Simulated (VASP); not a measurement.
**HgS: single point with PBE**

The system is HgS.

```
CELL_PARAMETERS angstrom
0.00000 2.92585 2.92585
2.92585 0.00000 2.92585
2.92585 2.92585 0.00000
ATOMIC_POSITIONS crystal
Hg 0.00000 0.00000 0.00000
S 0.75000 0.75000 0.75000
```

Measurements of this composition are mostly on another form, of space group No. 152.

```
Program             : VASP 6.6.1
Task                : single point
Functional          : PBE
Potentials or basis : VASP PAW PBE potentials, release 64 (Hg, S)
Cutoff              : 520 eV
k mesh              : 8 × 8 × 8
Occupations         : gaussian, width 0.028 eV
Spin                : no spin polarisation
```

```yaml
Pressure: 4.7 GPa
Band_gap_on_the_k_mesh: none (metal or under the smearing width)
```

Levels at points of the mesh, in eV from the Fermi level:
```tsv
k point	band 6	band 7	band 8	band 9	band 10	band 11	band 12	band 13
(0.00, 0.00, 0.00)	-6.20	-0.45	-0.01	-0.01	-0.01	6.02	6.02	6.02
(0.50, 0.00, 0.00)	-5.80	-5.54	-0.99	-0.99	1.60	6.76	6.76	6.94
(0.50, 0.50, 0.00)	-5.77	-4.88	-2.35	-2.35	3.22	3.42	8.55	10.25
```

Wall time 26 s on 1 thread of AMD EPYC 7R43 64-Core Processor (Zen 3), with other jobs on the host, peak memory 0.14 GiB.

The run has no spin-orbit coupling, so splittings on Hg are missing.
